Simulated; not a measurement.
# BaAs2Rh2 (I4/mmm): notebook

Aim: see how the results for BaAs2Rh2 move with the level of theory and the settings. Levels: revPBE+D3(BJ), revPBE+D4. Tasks: relaxation of cell and atoms.

Everything below comes from runs of the program. Logs are shortened: lines on timing, memory, paths and dates and some standing lists are left out, and cuts for length are marked.

### Step 1. The crystal as given

Symmetry: I4/mmm, No. 139, tetragonal system. Conventional cell: a = 4.061 Å, b = 4.061 Å, c = 13.060 Å, α = 90.00°, β = 90.00°, γ = 90.00°. Ba (site symmetry 4/mmm) is surrounded by 8 As at 3.44 Å and 8 Rh at 3.85 Å. Around Rh (site symmetry -4m2) lie 4 As at 2.45 Å. As (site symmetry 4mm) has 4 Rh at 2.45 Å as nearest neighbours.

The cell is a database's computed one.

### Step 2. Relaxation of cell and atoms, revPBE+D3(BJ)

File input.yaml:

```yaml
crystal:
  lattice:
    - [-2.0306114045, 2.0306114045, 6.530150366]
    - [2.0306114045, -2.0306114045, 6.530150366]
    - [2.0306114045, 2.0306114045, -6.530150366]
  atoms:
    - { symbol: Ba, position: [0.0, 0.0, 0.0] }
    - { symbol: Rh, position: [0.25, 0.75, 0.5] }
    - { symbol: Rh, position: [0.75, 0.25, 0.5] }
    - { symbol: As, position: [0.64524083, 0.64524083, 0.0] }
    - { symbol: As, position: [0.35475917, 0.35475917, 0.0] }
hamiltonian:
  xc: revpbe
  pseudopotentials: { kind: paw }
  dispersion: d3bj
kpoints:
  mp_grid: { grid: [9, 9, 9] }
scf:
  occupations: { method: fermi_dirac, width: 0.05 }
output:
  forces: true
  stress: true
relax:
  f_tol: 0.01
  max_steps: 40
  cell: { stress_tol: 0.05 }
```

Potentials or basis: built-in PAW.

Run with:

```bash
> dft run input.yaml --threads 2 --pin off --max-ram 5632MiB --backend cpu --events-out ev --progress --plain --runs-dir out
```

Log:

```text
Warning: RAYON_NUM_THREADS=2 ignored (pool sized by the plan → 2); use --threads N
basis.fft_grid_basis auto: the FFT boxes are laid along the combinations [[1, 0, 1], [0, 1, 1], [0, 0, 1]] of the cell's own vectors, 4.061, 4.061 and 7.134 Å long. The dense box has 30×30×48 points. Along the cell's own vectors, as sized, it would have 48×48×48, 2.56 times as many. Of the 16 symmetry operations that the crystal satisfies within crystal.symmetry.tolerance (time reversal apart; of a slab, those that keep its plane) the dense box along the cell's own vectors carries 16, and the one as laid loses 12 of those. basis.fft_grid_basis: typed keeps the cell's own vectors: state it where this run's energies or levels are differenced outside the engine with another run's, or held beside a run that keeps those vectors.
Engine: dft, x86_64-unknown-linux-gnu
Pseudopotentials: kind: paw
Pseudopotential: Ba, paw, valence charge 10, recommended cutoff 420 eV (normal), Ba.paw
Pseudopotential: Rh, paw, valence charge 17, recommended cutoff 420 eV (normal), Rh.paw
Pseudopotential: As, paw, valence charge 15, recommended cutoff 420 eV (normal), As.paw
Functional definition: revPBE
  parameter kappa = 1.245
  parameter beta = 0.06672455060314922
  exchange = pbe_x(kappa = kappa, mu = beta*pi^2/3)
  correlation = pbe_c(beta = beta)
Crystal: 5 atoms, lattice volume = 107.705 Å³
Basis set: ecut = 420 eV, 2121 PW (Γ), FFT grids on a1+a3, a2+a3, a3, exchange–correlation on 60×60×96 points (8 copies of the dense FFT grid, shifted against one another)
Bands: 45, of which v1, the nominal top of the filled ones, is band 37 counted from 1 (36 counted from 0)
Symmetry: 16 space group operations
Space group: I4/mmm (ITA 139), of the structure as read, at distance tolerance 4.8e-5 Å
k-points: 75 of 729
Non-local potential: Ba, projectors of the file, l = 0: 3, l = 1: 2, l = 2: 2, l = 3: 2
Non-local potential: Rh, projectors of the file, l = 0: 3, l = 1: 2, l = 2: 2, l = 3: 1
Non-local potential: As, projectors of the file, l = 0: 2, l = 1: 2, l = 2: 3, l = 3: 1
PAW form: soft (Blöchl's): semilocal exchange-correlation on the pseudo side does not see the compensation charge
PAW frozen core: Ba, regenerated for the run's functional, and the local potential with it (the file was generated under x = pbe(κ = 0.804, μ = 0.2195149727645171), c = pbe(β = 0.06672455060314922))
PAW frozen core: Rh, regenerated for the run's functional, and the local potential with it (the file was generated under x = pbe(κ = 0.804, μ = 0.2195149727645171), c = pbe(β = 0.06672455060314922))
PAW frozen core: As, regenerated for the run's functional, and the local potential with it (the file was generated under x = pbe(κ = 0.804, μ = 0.2195149727645171), c = pbe(β = 0.06672455060314922))
PAW one-centre angular grid: Ba, 194 points (default); XC on 64 Gauss nodes
PAW one-centre angular grid: Rh, 590 points (default); XC on 64 Gauss nodes
PAW one-centre angular grid: As, 590 points (default); XC on 64 Gauss nodes
Initial density: superposition of atomic densities (neutral atoms: chi_scale 0, normalization atom), corrected by the library's trained network
Initial wavefunctions: pseudopotential atomic-orbital guess
Functional: x = revpbe(κ = 1.245, μ = 0.2195149727645171), c = pbe(β = 0.06672455060314922)
SCF iter   1: F=—  HF=-28501.685331 eV  |F-HF|=—  |Δ(HF+E_count)|=         —  Δρ=2.48e-3  dr2=1.09e-2  ethr=1.77e-3  ⟨swp⟩=8.5  Hψ=14364  notcnv=0  defer=29
preconditioner: auto → Kerker (q_TF=auto, 2.563 Å⁻¹)  [metal: Δε(μ)=0.013 eV  Ē_g=8.598 eV  σ=0.050 eV  W_gap=0.07  n_scr=32 (ndim 8)  ℏωp=21.5 eV  f_vac=0.000  D(μ)=3.29/eV (n_scr^D=24)]
SCF iter   2: F=—  HF=-28501.686020 eV  |F-HF|=—  |Δ(HF+E_count)|=   6.89e-4  Δρ=1.30e-3  dr2=1.70e-3  ethr=1.47e-5  ⟨swp⟩=2.2  Hψ=6350  notcnv=0  defer=58
SCF iter   3: F=—  HF=-28501.686494 eV  |F-HF|=—  |Δ(HF+E_count)|=   4.73e-4  Δρ=6.10e-4  dr2=7.63e-4  ethr=2.30e-6  ⟨swp⟩=1.5  Hψ=3876  notcnv=0  defer=58
[... 70 lines left out ...]
SCF iter   6: F=-28501.772833 eV  HF=-28501.772833 eV  |F-HF|=3.64e-12  |Δ(HF+E_count)|=  8.00e-11  Δρ=1.01e-7  dr2=2.33e-11  ethr=1.00e-12  ⟨swp⟩=5.0  Hψ=15160  notcnv=0
SCF 6 converged in 6 iterations: F = -28501.772833 eV  dr2 = 2.33e-11
relax step   6: F+E_penalty+E_count = -28501.77283300 eV  Δ(F+E_penalty+E_count) = +1.571e-3 eV  max|allowed force component| = 9.212e-4 eV/Å  Δτ_max = 0.0000 Å  P = +0.003 GPa  Ω = 101.986 Å³  stress off target by 1.02e-2 GPa  SCF on the basis re-selected at this cell (its energy is not comparable with the rows above)  (6 SCF iters)
basis re-selected at this cell: Δ(F+E_penalty+E_count) = +1.571e-3 eV, ΔP = +0.002 GPa vs the last step (what re-selecting the basis moved, of the pressure what is left beyond the Pulay correction that the steps carried, after the strain that the cell walked since its last selection, with what the two solves' SCF thresholds leave and, on support functions, any second-order correction that the steps lacked; it is no measure of the basis error at this ecutwfc). The dense FFT grid was sized anew with the basis: this SCF ran on 27×27×48 points, the steps before it on 30×30×48, so part of this shift can come from that change (see relax.cell in the input reference). This SCF's stress stands 1.02e-2 GPa from its target on what of the cell is left free (relax.cell.stress_tol is 5.00e-2 GPa) and its largest allowed force component is 9.21e-4 eV/Å (relax.f_tol is 1.00e-2 eV/Å): within both
SCF converged after 6 iterations
Free energy (F): -28501.772833 eV
Harris-Foulkes:  -28501.772833 eV  (|F-HF|=3.64e-12)
Internal energy: -28501.749098 eV  (E = F + TS)
E sigma→0 (E₀):  -28501.760965 eV
Entropy (-TS):   -0.023735 eV (-4.747 meV/atom)
Fermi energy:    14.799531 eV
--- Per-component energies (eV) ---
  E_band       = -771.693803
  E_kinetic    = 1531.650714
  E_local      = -9750.284653  (includes V_loc(G=0)·N_el)
  E_nonlocal   = -574.824789
  E_hartree    = 4496.873495
  E_xc         = -774.896930
  E_vxc        = -856.565206  (∫ρ·V_xc dr)
  E_paw        = -16098.375403  (= ΣΔE_a)
  E_vpaw       = -115.418977  (= ΣTr[D̂ρ^β])
  E_aug_tail   = 0.001807  (compensation charges beyond the density's cutoff)
  E_ewald      = -7326.947143
  E_disp       = -4.424690  (pairwise vdW)
  E_core_change = -0.521505  (= ΣΔE_core)
  E_smearing   = -0.023735  (= −TS)
  E_closure    = -0.000000  (closes the sum)
  Σ components = -28501.772833   (vs F -28501.772833, Δ=0.00e0)
--- Forces (eV/Å), atoms counted from 1 ---
  atom   1  Ba     0.00000000     0.00000000     0.00000000
  atom   2  Rh     0.00000000    -0.00000000     0.00000000
  atom   3  Rh     0.00000000    -0.00000000     0.00000000
  atom   4  As    -0.00000000     0.00000000     0.00092117
  atom   5  As    -0.00000000     0.00000000    -0.00092117
  max |Σ_I F_I| component: 1.19e-18 eV/Å
--- Stress (GPa, compression-positive) ---
        0.010222       0.000000       0.000000
        0.000000       0.010222      -0.000000
       -0.000000       0.000000      -0.010027
  P = ⅓ Tr σ = 0.0035 GPa (0.035 kbar)
--- Relaxed structure (5 steps of the walk, 5 accepted, 1 SCFs on fresh bases) ---
  F+E_penalty+E_count = -28501.77283300 eV   max|allowed force component| = 9.212e-4 eV/Å   (the final SCF, on the basis selected at the relaxed cell)
  cell:  # Å, volume = 101.9864 Å³
    - [-2.0066657767053853, 2.0066657767053853, 6.3318702629786445]
    - [2.0066657767053853, -2.0066657767053853, 6.3318702629786445]
    - [2.0066657767053853, 2.0066657767053853, -6.3318702629786445]
  atoms:
    - { symbol: Ba, position: [1.3282416014559563e-20, 1.3282416014559548e-20, -8.280398286397981e-36] }
    - { symbol: Rh, position: [0.25, 0.75, 0.5] }
    - { symbol: Rh, position: [0.75, 0.25, 0.5] }
    - { symbol: As, position: [0.6397458522473856, 0.6397458522473856, -1.309546467838733e-34] }
    - { symbol: As, position: [0.36025414775261466, 0.36025414775261466, -6.931465760106068e-35] }
```

Run time: 34 s. Hardware: 2 threads of Intel Xeon Platinum 8488C (Sapphire Rapids), shared host; peak memory 0.68 GiB.

Results:

* Free energy: -28501.7728 eV
* Relaxed volume: 20.40 Å³/atom
* Relaxed cell: a = 6.939 Å, b = 6.939 Å, c = 6.939 Å, α = 146.38°, β = 146.38°, γ = 48.28°
* Space group after relaxing (to 0.05 Å): I4/mmm (No. 139)
* Energy gained by relaxing: 17.2 meV/atom
* Ionic steps: 6
* Pressure after relaxing: 0.0 GPa

The path:
```
step  energy change (eV)  largest force (eV/Å)  volume (Å³)
   1              0.0000                0.3845       107.71
   2             -0.0528                0.4202        99.08
   3             -0.0871                0.0109       102.42
   4             -0.0877                0.0008       102.03
   5             -0.0878                0.0012       101.99
   6             -0.0862                0.0009       101.99
```

Final structure:
```yaml
crystal:
  lattice:
    - [-2.00667, 2.00667, 6.33187]
    - [2.00667, -2.00667, 6.33187]
    - [2.00667, 2.00667, -6.33187]
  atoms:
    - { symbol: Ba, position: [0.00000, 0.00000, 0.00000] }
    - { symbol: Rh, position: [0.25000, 0.75000, 0.50000] }
    - { symbol: Rh, position: [0.75000, 0.25000, 0.50000] }
    - { symbol: As, position: [0.63975, 0.63975, 0.00000] }
    - { symbol: As, position: [0.36025, 0.36025, 0.00000] }
```

Caveat: the plane-wave basis is chosen anew once the cell has moved, so the energies of steps on either side of that aren't comparable; the PAW data sets come from PBE, with cores solved anew for the run's functional, which leaves a small shift of forces and pressure.

### Step 3. Relaxation of cell and atoms, revPBE+D4

Changes to input.yaml since step 2:

```diff
@@ -14,3 +14,3 @@
   pseudopotentials: { kind: paw }
-  dispersion: d3bj
+  dispersion: d4
 kpoints:
```

Potentials or basis: built-in PAW.

Run with:

```bash
> dft run input.yaml --threads 2 --pin off --max-ram 5632MiB --backend cpu --events-out ev --progress --plain --runs-dir out
```

Wall time 29 s (2 threads of Intel Xeon Platinum 8488C (Sapphire Rapids), shared host); peak memory 0.68 GiB.

The run converged. Its results:

| Quantity | Value |
| --- | --- |
| Free energy | -28501.3460 eV |
| Relaxed volume | 20.69 Å³/atom |
| Relaxed cell | a = 7.009 Å, b = 7.009 Å, c = 7.009 Å, α = 146.69°, β = 146.69°, γ = 47.83° |
| Space group after relaxing (to 0.05 Å) | I4/mmm (No. 139) |
| Energy gained by relaxing | 10.2 meV/atom |
| Ionic steps | 5 |
| Pressure after relaxing | 0.0 GPa |

The path:
| step | energy change (eV) | largest force (eV/Å) | volume (Å³) |
| --- | --- | --- | --- |
| 1 | 0.0000 | 0.3680 | 107.71 |
| 2 | -0.0312 | 0.3307 | 101.09 |
| 3 | -0.0521 | 0.0093 | 103.70 |
| 4 | -0.0524 | 0.0004 | 103.45 |
| 5 | -0.0512 | 0.0006 | 103.45 |

Final structure:
```cif
data_structure
_symmetry_space_group_name_H-M 'P 1'
_symmetry_Int_Tables_number 1
_cell_length_a 7.0091
_cell_length_b 7.0091
_cell_length_c 7.0091
_cell_angle_alpha 146.687
_cell_angle_beta 146.687
_cell_angle_gamma 47.828
_cell_volume 103.45
loop_
_atom_site_label
_atom_site_type_symbol
_atom_site_fract_x
_atom_site_fract_y
_atom_site_fract_z
_atom_site_occupancy
Ba1 Ba 0.00000 0.00000 0.00000 1
Rh1 Rh 0.25000 0.75000 0.50000 1
Rh2 Rh 0.75000 0.25000 0.50000 1
As1 As 0.64082 0.64082 0.00000 1
As2 As 0.35918 0.35918 0.00000 1
```

Caveat: the plane-wave basis is chosen anew once the cell has moved, so the energies of steps on either side of that aren't comparable; the PAW data sets come from PBE, with cores solved anew for the run's functional, which leaves a small shift of forces and pressure. The run has no spin-orbit coupling, so splittings on Ba are missing.
